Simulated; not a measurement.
# Bands of Bi

```
CELL_PARAMETERS angstrom
4.65615 0.00000 0.00000
0.00000 4.65863 0.00000
-0.05936 0.00000 6.45647
ATOMIC_POSITIONS crystal
Bi 0.82632 0.25000 0.23615
Bi 0.69753 0.25000 0.73420
Bi 0.30247 0.75000 0.26580
Bi 0.17368 0.75000 0.76385
```

Atoms are numbered in the order listed.

Structure from Materials Project entry mp-567379 (possibly hypothetical), not relaxed further.

No spin–orbit coupling, which matters for the heavy atoms here.

Method: DFT, r2SCAN, all-electron LAPW, scalar-relativistic.

Numerical set-up: a Γ-centred 7×7×5 k mesh, Fermi–Dirac smearing of 0.05 eV, basis error target 1 meV/atom, no spin polarisation.

Points in fractions of the reciprocal vectors of this cell: Γ (0, 0, 0), Z (0, 0.5, 0), D (0, 0.5, 0.5), B (0, 0, 0.5), A (-0.5, 0, 0.5), E (-0.5, 0.5, 0.5), C2 (-0.5, 0.5, 0). The path joins them by straight lines in the order Γ–Z–D–B–Γ–A–E–Z–C2; legs that retrace an earlier one aren't tabulated. Energies are in eV from the Fermi level.

List the levels at E between -14 and 8 eV.

-10.83 (×2), -10.78 (×2), -4.29 (×2), -4.25 (×2), 0.33 (×2), 0.40 (×2), 5.43 (×2), 5.47 (×2), 6.39 (×2), 6.44 (×2).

List the levels at Γ between -14 and 8 eV.

-13.48, -11.45, -9.62, -7.86, -4.92, -3.23, -2.88, -1.61, -1.35, -1.28, 2.95, 3.36, 3.57, 3.75, 4.06, 4.52, 4.70, 5.81, 6.01, 6.94, 7.17.

List the levels at B between -14 and 8 eV.

-12.70, -12.68, -8.90, -8.89, -2.55, -2.53, -2.45, -2.43, -1.64, -1.62, 2.22, 2.23, 3.46, 3.70, 3.98 (×2), 4.20, 4.45.

What is the band gap?

None at this level of theory (metallic, semimetallic, or a small gap that the functional closes).

The run behind this (4 atoms in its input) took 4.7 min on one thread (processor not recorded). The program was a development build.
